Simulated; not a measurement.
## BaHI: what changed settings do

All trials start from this input:

```yaml
crystal:
  lattice:
    - [4.828, 0.0, 0.0]
    - [0.0, 4.828, 0.0]
    - [0.0, 0.0, 7.867]
  atoms:
    - { symbol: Ba, position: [0.0, 0.5, 0.19] }
    - { symbol: Ba, position: [0.5, 0.0, 0.81] }
    - { symbol: H, position: [0.0, 0.0, 0.0] }
    - { symbol: H, position: [0.5, 0.5, 0.0] }
    - { symbol: I, position: [0.0, 0.5, 0.68] }
    - { symbol: I, position: [0.5, 0.0, 0.32] }
basis:
  ecutwfc: 420
kpoints:
  mp_grid: { grid: [4, 4, 2] }
hamiltonian:
  xc: pbe
scf:
  occupations: { method: gaussian, width: 0.1 }
output:
  forces: true
  stress: true
  eigenvalues: true
```

Command:

```bash
dft run input.yaml --threads 1 --pin off --max-ram 1331MiB --backend cpu --events-out ev --progress --plain --runs-dir out
```

The run converges in 7 SCF iterations on 12 irreducible k-points: pressure -0.76 GPa, largest force 0.614 eV/Å, gap on the sampled k-points 2.37 eV.

These settings were drawn at random to show what each does; none of the numbers is a converged property of the crystal. Each trial's input is given as a difference from the reference's; energies are extrapolated to zero smearing where there is one, and pressure is positive in compression.

Trial 1:

```diff
 basis:
-  ecutwfc: 420
+  ecutwfc: "16 Ry"
 scf:
+  mixing: { preconditioner: kerker, q_tf: 0.84 }
+  max_iter: 90
```

The run converges in 6 SCF iterations on 12 irreducible k-points: energy 1.51 eV per atom above the reference, pressure -0.56 GPa (unreliable at so low a cutoff), largest force 0.574 eV/Å (unreliable too), gap on the sampled k-points 2.38 eV. It warns that the cutoff lies under the recommended one, 420 eV for these potentials.

Trial 2:

```diff
 basis:
-  ecutwfc: 420
+  ecutwfc: 320
 hamiltonian:
-  xc: pbe
+  xc: pbesol
+  dispersion: d3bj
 scf:
+  lower_state_search: "off"
```

The run converges in 7 SCF iterations on 12 irreducible k-points: pressure -3.64 GPa, largest force 0.584 eV/Å, gap on the sampled k-points 2.23 eV. It warns that the cutoff lies under the recommended one, 420 eV for these potentials.

Trial 3:

```diff
 basis:
-  ecutwfc: 420
+  ecutwfc: 410
 kpoints:
-  mp_grid: { grid: [4, 4, 2] }
+  mp_grid: { kspacing: 1.1 }
 hamiltonian:
-  xc: pbe
+  xc: blyp
 output:
+  dos: { method: smearing }
```

The run converges in 7 SCF iterations on 3 irreducible k-points: pressure 1.89 GPa, largest force 0.503 eV/Å, gap on the sampled k-points 3.36 eV. It warns that the cutoff lies under the recommended one, 420 eV for these potentials. Forces of BLYP on these PAW sets can be off by 10 %.

Trial 4:

```diff
 hamiltonian:
+  dispersion: d3bj
```

The run converges in 7 SCF iterations on 12 irreducible k-points: pressure -1.92 GPa, largest force 0.609 eV/Å, gap on the sampled k-points 2.37 eV.

Trial 5:

```diff
-basis:
-  ecutwfc: 420
+basis: {}
 kpoints:
-  mp_grid: { grid: [4, 4, 2] }
+  mp_grid: { grid: [3, 1, 3] }
 hamiltonian:
+  dispersion: d3bj
+  pseudopotentials: { kind: nc }
```

The run converges in 8 SCF iterations on 4 irreducible k-points: at 980 eV, the cutoff that these potentials take when none is typed, pressure 0.01 GPa, largest force 0.707 eV/Å, gap on the sampled k-points 2.61 eV, on another set of potentials (valence electrons Ba 10, H 1, I 7; in the reference Ba 10, H 1, I 17). It warns that the mesh lowers the symmetry.

Wall times with 6 atoms in the input: BLYP single point, 6.4 s; PBE single point (2 runs), 6.1 to 15 s each; PBEsol+D3(BJ) single point, 11 s; PBE+D3(BJ) single point (2 runs), 15 to 18 s each. They ran on one thread (processor not recorded). This isn't a like-for-like benchmark. The program was a development build.
